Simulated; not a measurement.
The system is ScAs.

```
As Sc
1.0
     0.00000    2.73200    2.73200
     2.73200    0.00000    2.73200
     2.73200    2.73200    0.00000
As Sc
1 1
Direct
  0.50000 0.50000 0.50000
  0.00000 0.00000 0.00000
```

| Quantity | Value |
| --- | --- |
| Program | unnamed code |
| Task | relaxation of cell and atoms |
| Functional | revPBE |
| Potentials or basis | all-electron LAPW, scalar-relativistic |
| Basis error allowed | 0.001 eV/atom |
| k mesh | 8 × 8 × 8 |
| Occupations | fermi-dirac, width 0.05 eV |
| Spin | no spin polarisation |

At the start: volume 20.39 Å³/atom.

**Question.** How do energy, volume and symmetry change on relaxing?

**Answer.** Over 5 steps the energy falls by 5.5 meV/atom and the volume is 21.05 Å³/atom (+3.2 %); space group Fm-3m (No. 225, to 0.05 Å).

Step by step:
```tsv
step	energy change (eV)	largest force (eV/Å)	volume (Å³)
1	0.0000	0.0000	40.78
2	-0.0063	0.0000	43.01
3	-0.0111	0.0000	42.14
4	-0.0111	0.0000	42.10
5	-0.0111	0.0000	42.10
```

Final structure:
```
As Sc
1.0
     0.00000    2.76111    2.76111
     2.76111    0.00000    2.76111
     2.76111    2.76111    0.00000
As Sc
1 1
Direct
  0.50000 0.50000 0.50000
  0.00000 0.00000 0.00000
```

Cost: the revPBE cell relaxation behind this (2 atoms in its input) took 22 s on one thread of Arm Neoverse V1, with a peak memory of 0.29 GiB. Launch command: `dft run input.yaml --threads 1 --pin off --max-ram 3072MiB --backend cpu --events-out ev --progress --plain --runs-dir out`. The host was shared with other jobs. The program was a development build.
